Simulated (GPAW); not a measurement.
**HgPd (Potarite) in GPAW: convergence with plane-wave cutoff (eV)**

Input of the first run (plane-wave cutoff (eV) 200); the others differ in this setting and in those tied to it:

File run.py:

```python
from ase.dft.bandgap import bandgap
from ase.io import read, write
from ase.units import GPa
from gpaw import GPAW, PW

atoms = read('HgPd.xyz')

calc = GPAW(mode=PW(200),
            xc='LDA',
            kpts={'size': (7, 7, 6), 'gamma': True},
            occupations={'name': 'fermi-dirac', 'width': 0.05},
            nbands=25,
            convergence={'density': 1e-05, 'energy': 1e-05},
            maxiter=100,
            txt='gpaw.txt')
atoms.calc = calc
energy = atoms.get_potential_energy()
forces = atoms.get_forces()
stress = atoms.get_stress()
calc.write('gs.gpw')
write('result.traj', atoms)
print(f'Energy: {energy:.6f} eV')
print('Forces (eV/A):')
print(forces.round(4))
print('Stress (GPa):', (stress / GPa).round(3))
print('Fermi level:', round(calc.get_fermi_level(), 4), 'eV')
print(f'Gap: {bandgap(calc)[0]:.4f} eV, direct: {bandgap(calc, direct=True)[0]:.4f} eV')
```

Contents of HgPd.xyz:

```xyz
2
Lattice="3.0260000000 0.0000000000 0.0000000000 0.0000000000 3.0260000000 0.0000000000 0.0000000000 0.0000000000 3.7020000000" Properties=species:S:1:pos:R:3 pbc="T T T"
Hg     0.0000000000      0.0000000000      0.0000000000
Pd     1.5130000000      1.5130000000      1.8510000000
```

Potentials or basis: the program's PAW data sets (release 1.2.1) made for this functional, pw.

Command:

```bash
$ OMP_NUM_THREADS=1 python run.py
```

Hardware: 1 thread of Arm Neoverse V2, with other jobs on the host.

| plane-wave cutoff (eV) | energy less the tightest run, at zero smearing (meV/atom) | pressure (GPa) | SCF cycles | CPU time (s) | peak memory (GiB) |
| --- | --- | --- | --- | --- | --- |
| 200 | 1327.78 | -11.73 | 10 | 5.5 | 0.12 |
| 250 | 941.26 | -19.68 | 10 | 6.7 | 0.13 |
| 300 | 463.01 | -19.29 | 10 | 8 | 0.13 |
| 350 | 171.41 | -12.18 | 10 | 8.6 | 0.14 |
| 400 | 51.07 | -6.90 | 10 | 10 | 0.14 |
| 500 | 4.98 | -3.82 | 10 | 11 | 0.15 |
| 600 | 1.95 | -3.63 | 10 | 18 | 0.16 |
| 800 | 0.16 | -3.59 | 10 | 20 | 0.18 |
| 1000 | 0.00 | -3.58 | 10 | 34 | 0.21 |

Against the tightest run, the energy stays within 1 meV/atom from 800 on; the pressure stays within 0.1 GPa from 600 on. The tightest run that finished is the yardstick and may itself not be fully converged.

The run has no spin-orbit coupling, so splittings on Hg are missing.
